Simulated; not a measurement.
Calculated ¹¹⁹Sn Mössbauer parameters for Ta2Sn2O7 with Sn replacing Ta

Cell: a cell of Ta2Sn2O7 (space group Fd-3m) built from a structure deposited in the COD, with the ions relaxed around the defect (PBE).

Space group R-3m:H (No. 166); a = 7.4034, c = 18.1346 Å, γ = 120.00°.

| site | Wyckoff | site symmetry | x | y | z |
| --- | --- | --- | --- | --- | --- |
| Sn1 | 3b | -3m | 0.0000 | 0.0000 | 0.5000 |
| Ta | 9e | .2/m | 0.8333 | 0.1667 | 0.6667 |
| Sn5 | 3a | -3m | 0.0000 | 0.0000 | 0.0000 |
| Sn6 | 9d | .2/m | 0.1667 | 0.8333 | 0.8333 |
| O9 | 6c | 3m | 0.0000 | 0.0000 | 0.8763 |
| O11 | 18h | .m | 0.7992 | 0.2008 | 0.7717 |
| O12 | 18h | .m | 0.1279 | 0.2558 | 0.6887 |

One atom of each set is listed; the run and its k-mesh use a cell of 22 atoms with edges of 7.40, 7.40, 7.40 Å.

Computed with an electronic-structure code: DFT, PBE, plane waves and PAW, scalar-relativistic, 420 eV cutoff, Γ-centred 3×3×3 k-points, Fermi–Dirac smearing 0.01 eV, cell charge -1.

Isomer shifts (against SnO₂) follow from the electron density at the nucleus, δ = α(ρ − ρ₀), with α = 0.099 mm s⁻¹ a₀³ and ρ₀ = 183191.44 a₀⁻³ from a line fitted to 8 measured compounds at this level of theory (rms miss 0.12 mm/s). ΔE_Q = ½eQV_zz(1 + η²/3)^½ with Q = -0.132 b for the 23.9 keV state.

Sites: Sn1 (1 atom; 6 O at 2.03 Å); Sn5 (1 atom; 8 O at 2.24–2.66 Å); Sn6 (3 atoms; 8 O at 2.28–2.67 Å).

```tsv
component	δ (mm/s)	|ΔE_Q| (mm/s)
A	-0.03	0.14
B	4.25	2.26
C	4.34	1.90
```

Q: Which site most likely gives which simulated component?

A: By the calculation, A is Sn1, B is Sn5, C is Sn6. The shift of Sn1 is typical of Sn(IV) in an ionic setting.

The defect repeats with the cell of 22 atoms, so it feels its images: sites between two images don't show the values beside a lone defect, and zeros or small values of η there can come from the images' arrangement. Sn carries a gradient in the pure host already, so the values there aren't the defect's effect alone. The relaxation keeps the site symmetry -3m of the start, so the antisite atom can't leave its site; a start off the site could end lower. A uniform background compensates the cell's charge. Without spin–orbit coupling (the program notes it for Sn) the gradients can shift by some per cent, and by up to a factor of two, as the program warns. The cell keeps the host's lattice, where the PBE pressure is 12 GPa (in a charged cell this depends on the convention for the mean potential). Shifts outside the range of the fitted compounds (-0.5 to 3.2 mm/s for Sn) are extrapolations.

The relaxation (5 steps) took 78 s of wall time (78 s of CPU time) and 0.67 GiB at its peak, on 1 thread of Arm Neoverse V2 (aarch64; 8 cores open to the job, memory cap 2.5 GiB, no GPU), a shared host with a load of 0.6 a core.
